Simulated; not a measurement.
Relaxation of Zr₃Ti

All numbers below come from DFT r2SCAN, scalar-relativistic, plane waves, PAW. Settings: 500 eV cutoff, 10×10×10 k-mesh, Gaussian smearing of 0.10 eV, no spin polarisation.

What was changed: 3 of 4 Ti sites taken by Zr, cell and atoms relaxed.

Command:

```bash
dft run input.yaml --threads 1 --pin off --max-ram 2560MiB --backend cpu --events-out ev --progress --plain --runs-dir out
```

Input:

```yaml
crystal:
  lattice:
    - [0.0, -3.499355548, 3.499355548]
    - [3.499355548, -3.499355548, 0.0]
    - [3.499355548, 0.0, 3.499355548]
  atoms:
    - { symbol: Zr, position: [0.0, 0.0, 0.0] }
    - { symbol: Zr, position: [0.25, 0.25, 0.25] }
    - { symbol: Ti, position: [0.5, 0.5, 0.5] }
    - { symbol: Zr, position: [0.75, 0.75, 0.75] }
basis:
  ecutwfc: 500
kpoints:
  mp_grid: { grid: [10, 10, 10] }
hamiltonian:
  xc: r2scan
scf:
  occupations: { method: gaussian, width: 0.1 }
output:
  forces: true
  stress: true
  eigenvalues: true
relax:
  adjacent_minimum: "off"
  f_tol: 0.015
  max_steps: 60
  cell: { stress_tol: 0.15 }
```

F is the free energy. Steps run on the plane waves of an earlier cell, but the last one, and at times one on the way, on a freshly chosen basis, so a repeated geometry can differ a little in energy.

Steps:

```tsv
step	F − F(1) (eV)	largest force component (eV/Å)	V (Å³/atom)	P (GPa)
1	0.0000	0.000	21.426	0.43
2	0.0008	0.000	21.646	-0.51
3	-0.0003	0.000	21.526	0.00
4	-0.0005	0.000	21.526	0.00
```

Relaxed structure:

```yaml
crystal:
  lattice:
    - [0.00000, -3.50481, 3.50481]
    - [3.50481, -3.50481, 0.00000]
    - [3.50481, 0.00000, 3.50481]
  atoms:
    - { symbol: Zr, position: [0.00000, 0.00000, 0.00000] }
    - { symbol: Zr, position: [0.25000, 0.25000, 0.25000] }
    - { symbol: Ti, position: [0.50000, 0.50000, 0.50000] }
    - { symbol: Zr, position: [0.75000, 0.75000, 0.75000] }
```

Symmetry: Fm-3m, No. 225, cubic system. The conventional cell has a = 7.010 Å, b = 7.010 Å, c = 7.010 Å, α = 90.00°, β = 90.00°, γ = 90.00°. Zr (site symmetry m-3m) is surrounded by 8 Zr at 3.04 Å. Around Zr (site symmetry -43m) lie 4 Zr at 3.04 Å and 4 Ti at 3.04 Å. Ti (site symmetry m-3m) is surrounded by 8 Zr at 3.04 Å.

The run converged. It took 2.1 min on 1 thread of Intel(R) Xeon(R) Processor @ 2.50GHz (Skylake/Cascade Lake), with other jobs on the host, peak memory 0.77 GiB.